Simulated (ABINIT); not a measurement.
The system is MnSe.

```xyz
2
Lattice="0.0000 2.7343 2.7343 2.7343 0.0000 2.7343 2.7343 2.7343 0.0000" Properties=species:S:1:pos:R:3 pbc="T T T"
Se    2.7343    2.7343    2.7343
Mn    0.0000    0.0000    0.0000
```

The cell is a database's computed one.

| Quantity | Value |
| --- | --- |
| Program | ABINIT 10.8.3 (patched build) |
| Task | relaxation of cell and atoms |
| Functional | PBEsol |
| Potentials or basis | PseudoDojo NC SR PBEsol v0.4.1 standard |
| Cutoff | 1306 eV |
| k mesh | 6 × 6 × 6 |
| Occupations | fermi-dirac, width 0.05 eV |
| Spin | collinear spin, ferromagnetic start |
| Starting moments | [0.0, 4.0] μB |

At the start: pressure -6.2 GPa; volume 20.44 Å³/atom.

Question: Where does the relaxation end?

Answer: Over 6 steps the energy falls by 52.1 meV/atom and the volume is 18.17 Å³/atom (-11.1 %); space group Fm-3m (No. 225, to 0.05 Å); moment 4.45 μB per cell.

The path:
```tsv
step	energy change (eV)	largest force (eV/Å)	pressure (GPa)	volume (Å³)
1	0.0000	0.0000	-6.24	40.89
2	-0.0285	0.0000	-5.51	40.11
3	-0.0964	0.0000	2.61	35.35
4	-0.1032	0.0000	-0.89	36.71
5	-0.1043	0.0000	-0.05	36.36
6	-0.1043	0.0000	0.00	36.34
```

Final structure:
```
Se Mn
1.0
     0.00000    2.62885    2.62885
     2.62885    0.00000    2.62885
     2.62885    2.62885    0.00000
Se Mn
1 1
Direct
  0.50000 0.50000 0.50000
  0.00000 0.00000 0.00000
```

Caveat: Libxc's GGAs can fail where the two spin gradients oppose each other; a cell with one magnetic atom can't hold antiferromagnetic order, which such compounds often take.

The PBEsol cell relaxation behind this (2 atoms in its input) took 4.4 min of wall time on 4 MPI ranks of Arm Neoverse V2. The command was `mpirun --bind-to none -np 4 abinit run.abi > log 2>&1`. The host was shared with other jobs, which can slow a run.
